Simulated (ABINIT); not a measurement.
A calculation with ABINIT 10.8.3 (patched build) of NiH (ASE script, structure typed inline):

File run.py:

```python
import json, os
import numpy as np
from ase.units import GPa
from ase.calculators.abinit import Abinit, AbinitProfile
from ase import Atoms

atoms = Atoms(['Ni', 'H'],
              cell=[[0.0, 1.8386712457, 1.8386712457], [1.8386712457, 0.0, 1.8386712457], [1.8386712457, 1.8386712457, 0.0]],
              scaled_positions=[[0.0, 0.0, 0.0], [0.5, 0.5, 0.5]],
              pbc=True)
atoms.set_initial_magnetic_moments([1.0, 0.0])

profile = AbinitProfile(command='abinit', pp_paths=[os.path.abspath('pseudos')])
params = dict(
    pps='pawxml', xc='PBE',
    ecut=1115.6668,
    pawecutdg=1714.3173,
    kptopt=1,
    ngkpt=[12, 12, 12],
    nshiftk=1,
    shiftk=[0.0, 0.0, 0.0],
    ixc=11,
    nband=14,
    occopt=3,
    tsmear=0.05,
    nstep=100,
    tolvrs=1e-09,
    prtwf=0,
    prtden=0,
)

atoms.calc = Abinit(profile=profile, directory='run', **params)
energy = atoms.get_potential_energy()
forces = atoms.get_forces()
stress = atoms.get_stress()
print(f'energy {energy:.6f} eV')
print('forces (eV/A)')
print(np.round(forces, 5))
print('stress (GPa, Voigt, tension positive)', np.round(stress / GPa, 4))
json.dump(dict(energy=energy, forces=forces.tolist(), stress=stress.tolist(), cell=atoms.cell.tolist(), frac=atoms.get_scaled_positions(wrap=False).tolist()), open('results.json', 'w'))
```

Potentials or basis: JTH PAW PBE v2.0.

Launch:

```console
$ python run.py
```

The cell comes from a database or a generator and needn't be the stable form of this composition.

**Question.** Write the same calculation in another form: native input, structure typed inline.

**Answer.** As run:

Contents of run.abi:

```
# Pseudopotentials
pp_dirpath "./"
pseudos "Ni.GGA_PBE-JTH.xml, H.GGA_PBE-JTH.xml"

# Structure
acell 3*1.0
rprim
     0.0000000000     3.4745850876     3.4745850876
     3.4745850876     0.0000000000     3.4745850876
     3.4745850876     3.4745850876     0.0000000000
ntypat 2
znucl 28 1
natom 2
typat 1 2
xred
     0.0000000000     0.0000000000     0.0000000000
     0.5000000000     0.5000000000     0.5000000000

# Plane-wave basis
ecut 41.0
pawecutdg 63.0

# k points
kptopt 1
ngkpt 12 12 12
nshiftk 1
shiftk 0.0 0.0 0.0

# Exchange and correlation
ixc 11

# Bands and occupations
nband 14
occopt 3
tsmear 0.00183747

# Spin
nsppol 2
spinat
     0.0000000000     0.0000000000     1.0000000000
     0.0000000000     0.0000000000     0.0000000000

# SCF cycle
nstep 100
tolvrs 1.0e-9

# Output
iomode 3
prtwf 0
prteig 0
prtebands 0
enunit 2
prtden 1
prtvha 1
prtvclmb 1
prtpot 1
```

Potentials or basis: JTH PAW PBE v2.0.

The run is started by

```bash
$ abinit run.abi > log 2>&1
```

Both were run:

|  | ASE script, structure typed inline | native input, structure typed inline |
| --- | --- | --- |
| Pressure | 8.6 GPa | 8.6 GPa |
| Band gap on the k mesh | none (metal or under the smearing width) | none (metal or under the smearing width) |
| Net moment | 0.00 μB per cell | 0.00 μB per cell |
| Valence electrons inside the program's atomic spheres | Ni 15.91; H 0.44 | Ni 15.91; H 0.44 |

Keys that steer only the numerical path or the files written may differ.

Caveat: small starting moments can end in a higher magnetic state in this program.

Of two timed runs behind this (PBE single point; inputs of 2 atoms), the shorter took 67 s of wall time and the longer 69 s, on one thread of Arm Neoverse V2. The hosts were shared with other jobs, which can slow a run.
